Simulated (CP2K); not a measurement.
Runs of CP2K 2026.2 on K2S. The structure is cubic, space group Fm-3m (No. 225). The conventional cell has a = 7.414 Å, b = 7.414 Å, c = 7.414 Å, α = 90.00°, β = 90.00°, γ = 90.00°. Around K (site symmetry -43m) lie 4 S at 3.21 Å. S (site symmetry m-3m) has 8 K at 3.21 Å as nearest neighbours. The cell is a database's computed one.

```csv
task,level,potentials or basis,smearing,EPS_DEFAULT,NGRIDS,CUTOFF of the grids,points a segment of the path (NPOINTS),bands added on the path,gap on the mesh (eV),pressure (GPa)
band structure,TB-mBJ,"POTENTIAL_UZH K GTH-PBE-q9, S GTH-PBE-q6; TZVP-MOLOPT-PBE-GTH basis",fermi-dirac 0.1 eV,1.0E-10,4,675 Ry,8,4,(a),-
band structure,r2SCAN,"POTENTIAL_UZH K GTH-SCAN-q9, S GTH-SCAN-q6; TZVP-MOLOPT-SCAN-GTH basis",fermi-dirac 0.01 eV,1.0E-9,5,675 Ry,8,6,2.72,0.0
band structure,PBEsol,"POTENTIAL_UZH K GTH-PBE-q9, S GTH-PBE-q6; TZVP-MOLOPT-PBE-GTH basis",fermi-dirac 0.05 eV,1.0E-9,4,450 Ry,10,2,2.25,-0.4
band structure,LDA,"GTH_POTENTIALS K GTH-PADE-q9, S GTH-PADE-q6; TZVP-MOLOPT-PBE-GTH basis",fermi-dirac 0.1 eV,1.0E-10,4,450 Ry,8,6,2.09,(b)
```

Alike in all rows: no spin polarisation; cell as given; k mesh 6 × 6 × 6.

Q: Fill in the values left out.

A: (a) 3.11; (b) -1.8.

Caveats: the basis of atomic orbitals isn't converged, which shifts pressures, moduli and gaps; the potentials were made for another functional, which shifts forces and pressure (some runs); this is a model potential without an energy functional, so only levels have meaning (some runs).

Wall times with 3 atoms in the input: PBEsol band structure, 55 s; LDA band structure, 66 s; r2SCAN band structure, 69 s; TB-mBJ band structure, 3 min. They ran on one thread of Intel Xeon 6975P-C (Granite Rapids). Launch command: `OMP_NUM_THREADS=1 cp2k.psmp -i k2s_bands.inp -o k2s_bands.out`. The times give a sense of scale, and aren't a controlled comparison. The hosts were shared, so the times are rough.
